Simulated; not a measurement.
**Bi2Se3: Pb on a Bi site**

All numbers below come from DFT PBE, scalar-relativistic, plane waves, PAW. Run with 420 eV cutoff, 2×2×2 k-mesh, shifted by half a step, Gaussian smearing of 0.01 eV, collinear spin.

Host crystal, relaxed:

```
CELL_PARAMETERS angstrom
2.09458 1.20931 10.50463
-2.09458 1.20931 10.50463
0.00000 -2.41862 10.50463
ATOMIC_POSITIONS crystal
Bi 0.39525 0.39525 0.39525
Bi 0.60475 0.60475 0.60475
Se 0.00000 0.00000 0.00000
Se 0.22185 0.22185 0.22185
Se 0.77815 0.77815 0.77815
```

Supercell of 45 atoms, rows in host cell vectors: 2 0 -1; 1 0 -2; -3 3 0. Atoms relax at the host's cell, keeping the symmetry that the supercell leaves at the site. The cell is small, so energies carry finite-size errors of tenths of an eV. The host's Kohn–Sham gap is 0.70 eV.

Spin-orbit coupling is left out, which matters for the bands and energies of heavy elements.

Defect: Pb on a Bi site at (0.395, 0.395, 0.395) of the host cell, charge 0.

Problem. Give the relaxed supercell.

Solution.
```
CELL_PARAMETERS angstrom
4.18917 4.83723 10.50463
2.09458 6.04654 -10.50463
-12.56750 0.00000 0.00000
ATOMIC_POSITIONS crystal
Pb 0.66166 0.47099 0.79931
Bi 0.65838 0.47248 0.46544
Bi 0.99186 0.80585 0.79891
Bi 0.65846 0.47212 0.13102
Bi 0.99200 0.80630 0.46497
Bi 0.32639 0.14038 0.79891
Bi 0.99223 0.80590 0.13102
Bi 0.32629 0.14039 0.46544
Bi 0.32507 0.13989 0.13163
Bi 0.00769 0.19325 0.86761
Bi 0.00800 0.19383 0.53477
Bi 0.34162 0.52711 0.86805
Bi 0.00754 0.19360 0.20188
Bi 0.34160 0.52713 0.53540
Bi 0.67427 0.85976 0.86805
Bi 0.34161 0.52768 0.20188
Bi 0.67428 0.86010 0.53477
Bi 0.67434 0.86037 0.20138
Se 0.66624 0.66823 0.00114
Se 0.66612 0.66833 0.66600
Se 0.00016 0.00058 0.00022
Se 0.66641 0.66722 0.33323
Se 0.99966 0.00006 0.66639
Se 0.33298 0.33340 0.00022
Se 0.99934 0.00015 0.33323
Se 0.33100 0.33321 0.66600
Se 0.33279 0.33340 0.33286
Se 0.36951 0.70422 0.74040
Se 0.36941 0.70413 0.40724
Se 0.70264 0.03716 0.74036
Se 0.36945 0.70433 0.07334
Se 0.70197 0.03813 0.40677
Se 0.03654 0.37105 0.74036
Se 0.70234 0.03722 0.07334
Se 0.03644 0.37117 0.40724
Se 0.03625 0.37048 0.07340
Se 0.29641 0.96278 0.92586
Se 0.29723 0.96273 0.59295
Se 0.62843 0.29093 0.93023
Se 0.29663 0.96289 0.25991
Se 0.62847 0.29124 0.58638
Se 0.97263 0.63513 0.93023
Se 0.63035 0.29661 0.25991
Se 0.96355 0.62905 0.59295
Se 0.96376 0.62900 0.25943
```
Around the defect: 1 Se at 2.93 Å, 2 Se at 2.94 Å, 1 Se at 3.16 Å, 2 Se at 3.17 Å. The run ended with a moment of 0.97 μB, which may not be the ground spin state.

Wall times with 45 atoms in the input, where recorded: PBE single point, 25 s on 4 threads of AMD EPYC 9R45 (Zen 5); PBE relaxation, 26 min on 4 threads of Arm Neoverse V1. Launch command: `dft run input.yaml --threads 4 --pin off --max-ram 10240MiB --backend cpu --events-out ev --progress --plain --runs-dir out`. This isn't a like-for-like benchmark. The machines were shared, so the times are rough. The program was a development build.
